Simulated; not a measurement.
## InRh: the effect of functional

The system is InRh.

```xyz
2
Lattice="3.1745 0.0000 0.0000 0.0000 3.1745 0.0000 0.0000 0.0000 3.1745" Properties=species:S:1:pos:R:3 pbc="T T T"
In    1.5873    1.5873    1.5873
Rh    0.0000    0.0000    0.0000
```

The cell isn't the ideal one: volume scaled by 0.98.

Alike in all runs:

| Item | Value |
| --- | --- |
| Program | unnamed code |
| Task | single point |
| Potentials or basis | built-in PAW |
| k mesh | 8 × 8 × 8 |
| Occupations | fermi-dirac, width 0.05 eV |
| Spin | no spin polarisation |

```tsv
functional	cutoff	pressure (GPa)
LDA	420 eV (not typed: the program's choice for these potentials)	?
PBEsol	420 eV (not typed: the program's choice for these potentials)	2.4
r2SCAN	500 eV (not typed: the program's choice for these potentials)	5.1
```

What does the run with functional LDA give?

Pressure -2.5 GPa.

Caveats: the PAW data sets come from PBE, with cores solved anew for the run's functional, which leaves a small shift of forces and pressure.

Runs at the PBE level aren't shown here.

Wall-clock times with 2 atoms in the input: LDA single point, 3.7 s; PBEsol single point, 4 s; r2SCAN single point, 7 s. They ran on 2 threads of Intel Xeon at 2.5 GHz (Skylake/Cascade Lake). The times give a sense of scale, and aren't a controlled comparison. The hosts were shared, and the program was a development build.
